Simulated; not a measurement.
Working through a calculation of the elastic constants of SrTe, space group Pm-3m

Program: an electronic-structure code, Python API.

Notebook, run cell by cell (the value of a cell's last expression is shown):

**Cell 1**
```python
from dataclasses import replace

import dft as az
import numpy as np

SETTINGS = {
    "filling": "fixed",
    "xc": "lda",
}
```

**Cell 2**
```python
structure = (
    az.Lattice.from_parameters(4.087916, 4.087916, 4.087916, alpha=90.0, beta=90.0, gamma=90.0)
    .atom("Sr", [0.0, 0.0, 0.0])
    .atom("Te", [0.5, 0.5, 0.5])
)

[site.symbol for site in structure.resolved().sites]
```
Output:
```text
['Sr', 'Te']
```

**Cell 3**
```python
calc = (
    structure.calculation()
    .pseudopotentials("paw")
    .occupations(SETTINGS["filling"])
    .functional(SETTINGS["xc"])
    .kpoints(4, center="gamma")
)
# relax, then strain
rest = calc.relax(cell=True).run(threads=1, backend="cpu").lattice
relaxed = az.Crystal(lattice=az.Lattice.of(rest.cell_ang))
for site in rest.sites:
    relaxed = relaxed.atom(site.symbol, site.position_frac)
calc = replace(calc, crystal=relaxed)
print("relaxed volume {:.3f} A^3".format(abs(np.linalg.det(rest.cell_ang))))
done = calc.elastic("clamped_ion").run(threads=1, backend="cpu")
elastic = done.elastic
```
Output:
```text
DeckWarning: basis.ecutwfc = 420 eV, auto-derived from the records' recommended cutoffs: set by Sr (normal level)
relaxed volume 62.797 A^3
```

**Cell 4**
```python
print("C_ij (GPa), Voigt order xx yy zz yz xz xy")
for row in elastic.c_gpa:
    print(" ".join(f"{value:8.1f}" for value in row))
m = elastic.moduli
print(f"K = {m.k_hill_gpa:.1f}, G = {m.g_hill_gpa:.1f}, E = {m.youngs_gpa:.1f} GPa, Poisson ratio {m.poisson:.3f}, K/G = {m.k_hill_gpa / m.g_hill_gpa:.2f}")
print("smallest eigenvalue of C:", round(elastic.stability.min_eigenvalue_gpa, 1), "GPa; stable:", elastic.stability.stable)
S = np.linalg.inv(elastic.c_gpa)
print("Young modulus along x, y, z (GPa):", np.round(1 / np.diag(S)[:3], 1))
print("linear compressibility along x, y, z (1/TPa):", np.round(1000 * S[:3, :3].sum(axis=1), 2))
```
Output:
```text
C_ij (GPa), Voigt order xx yy zz yz xz xy
   116.6      6.4      6.4      0.0     -0.0      0.0
     6.4    116.6      6.4      0.0     -0.0     -0.0
     6.4      6.4    116.6      0.0     -0.0     -0.0
    -0.0      0.0      0.0      3.2     -0.0      0.0
    -0.0      0.0      0.0      0.0      3.2     -0.0
    -0.0     -0.0      0.0     -0.0      0.0      3.2
K = 43.1, G = 14.5, E = 39.1 GPa, Poisson ratio 0.349, K/G = 2.98
smallest eigenvalue of C: 3.2 GPa; stable: True
Young modulus along x, y, z (GPa): [115.9 115.9 115.9]
linear compressibility along x, y, z (1/TPa): [7.73 7.73 7.73]
```

Reading the output:
- A positive definite tensor excludes instabilities under uniform strain alone; phonons elsewhere in the zone can still be imaginary.
- The structure comes from a database of computed cells and needn't be a stable or known phase.
- Warnings are shown shortened and without file and line.
- The constants belong to the cell that was strained; where it wasn't relaxed first it may be under stress.
- Run time: 9.1 s on 1 thread of Intel(R) Xeon(R) 6975P-C (Granite Rapids), on a shared host, peak memory 0.42 GiB.

(Lines on the test bed's own set-up are left out of the output.)
